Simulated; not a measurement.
Level of theory: DFT PBE, scalar-relativistic, plane waves, PAW. Cutoff 420 eV, Γ-centred meshes of about 0.25 Å⁻¹ or finer for metals and 0.3 Å⁻¹ for insulators (2π included), Gaussian smearing. No spin polarisation. Cell and atoms relax within the symmetry of the start, first on a coarse mesh.

One candidate of a structure search for PbBrF was built on the sites of a database cell of DyClO (Pmmn), with a guessed size:

```
Pb Br F
1.0
     4.04257    0.00000    0.00000
     0.00000    4.46550    0.00000
     0.00000    0.00000   10.09232
Pb Br F
2 2 2
Direct
  0.50000 0.00000 0.11256
  0.00000 0.50000 0.88744
  0.00000 0.00000 0.31394
  0.50000 0.50000 0.68606
  0.00000 0.00000 0.97337
  0.50000 0.50000 0.02663
```

Question: What does it relax into?

Answer: It goes from Pmmn at 30.4 Å³/atom to Pmmn at 33.5 Å³/atom. Conventional cell: a = 4.297 Å, b = 4.708 Å, c = 9.943 Å. Around Pb lie 2 F at 2.51 Å, 2 F at 2.79 Å and 2 Br at 2.91 Å; around Br lie 2 Pb at 2.91 Å; F has 2 Pb at 2.51 Å and 2 Pb at 2.79 Å.

```
Pb Br F
1.0
     4.29680    0.00000    0.00000
     0.00000    4.70767    0.00000
     0.00000    0.00000    9.94271
Pb Br F
2 2 2
Direct
  0.50000 0.00000 0.13348
  0.00000 0.50000 0.86652
  0.00000 0.00000 0.33103
  0.50000 0.50000 0.66897
  0.00000 0.00000 0.95501
  0.50000 0.50000 0.04499
```

Question: How far does this end lie above the lowest PbBrF cell of the search, and what is that cell?

Answer: It lies 89 meV/atom above the lowest cell, into which a cell as deposited in COD also relaxes. Space group P4/nmm (No. 129), tetragonal, a = 4.158 Å, c = 8.371 Å. Pb has 4 F at 2.57 Å and 4 Br at 3.22 Å; Br has 4 Pb at 3.22 Å and 4 F at 3.51 Å; F is surrounded by 4 Pb at 2.57 Å, 4 F at 2.94 Å and 4 Br at 3.51 Å. Counting Br or F atoms around Pb (for each partner element, those within 1.25 times its shortest distance or 1.15 times the sum of covalent radii, where it is the nearest in units of that sum or under 1.3; a plus sign parts groups by distance over the sum of covalent radii; the shortest distance is added where it exceeds 1.18 times the sum of covalent radii), the guess's end has Pb 2+4 and the lowest cell has Pb 8 from 2.6 Å. The lowest cell has 24.1 Å³/atom and a gap of 2.67 eV on its mesh, against a gap of 3.01 eV for the guess's end.

No dispersion correction is applied, so the spacing and binding between layers, chains or molecules are poorly described (Pmmn, P4/nmm), and this can change margins and order among such cells. These runs have no spin–orbit coupling, which can matter for Pb. Kohn–Sham gaps at this level usually fall short of measured ones. The missing spin–orbit coupling can work the other way here. The guess's end is held by its symmetry and can be a saddle point. Forms with larger cells weren't tried and may lie lower. Some structure types and database cells were kept out of the candidates from the start, so a known form may be missing.

Run times: 7 of the runs behind this (PBE cell relaxation; inputs of 6 atoms) took 32 s to 6 min of wall time each (median 82 s), on one thread of Intel Xeon at 2.5 GHz (Skylake/Cascade Lake). Launch command: `dft run input.yaml --threads 1 --pin off --max-ram 2560MiB --backend cpu --events-out ev --progress --plain --runs-dir out`. The hosts were shared, so the times are rough. The program was a development build.
